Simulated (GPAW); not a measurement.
FeCu:

```
Cu Fe
1.0
     1.43827   -1.98793    0.00000
     1.43827    1.98793    0.00000
     0.00000    0.00000    4.13814
Cu Fe
1 1
Direct
  0.50000 0.50000 0.50000
  0.00000 0.00000 0.00000
```

The cell comes from a database or a generator and needn't be the stable form of this composition.

Base run:

- Program: GPAW 26.7.0
- Functional: revPBE
- Potentials or basis: the program's PAW data sets (release 1.2.1) made for this functional
- Cutoff: 600 eV
- Basis: pw
- k mesh: 8 × 8 × 5
- Occupations: fermi-dirac, width 0.05 eV
- Spin: collinear spin, ferromagnetic start
- Starting moments: [0.6, 3.0] μB

Its results: pressure 7.1 GPa; net moment 2.60 μB per cell; site moments Cu +0.08; Fe +2.54 μB.

Task: After a change of settings the same cell gave: pressure 8.6 GPa; net moment 2.60 μB per cell; site moments Cu +0.07; Fe +2.55 μB. Which change was it?
A. functional from revPBE to PBEsol; potentials or basis from the program's PAW data sets (release 1.2.1) made for this functional to PAW data sets generated in the run's folder for this functional
B. functional from revPBE to RPBE
C. functional from revPBE to PBE; potentials or basis from the program's PAW data sets (release 1.2.1) made for this functional to GPAW PAW data sets (gpaw-data 1.2.1)
D. functional from revPBE to LDA

Result: B.

Caveats: with these Cu and Au data sets, volumes or pressures lay over 1.5 % or 2 GPa off other programs in two to four cells of ten.

Time and hardware: 6 timed runs behind this (inputs of 2 atoms) took 1.7 to 1.8 min of wall time each (median 1.7 min), on one thread of Arm Neoverse V1. Among them: revPBE band structure, 1.7 min; RPBE band structure, 1.7 min; PBE band structure, 1.7 min; LDA band structure, 1.7 min; PBEsol band structure, 1.8 min. The times give a sense of scale, and aren't a controlled comparison. The hosts were shared, so the times are rough.
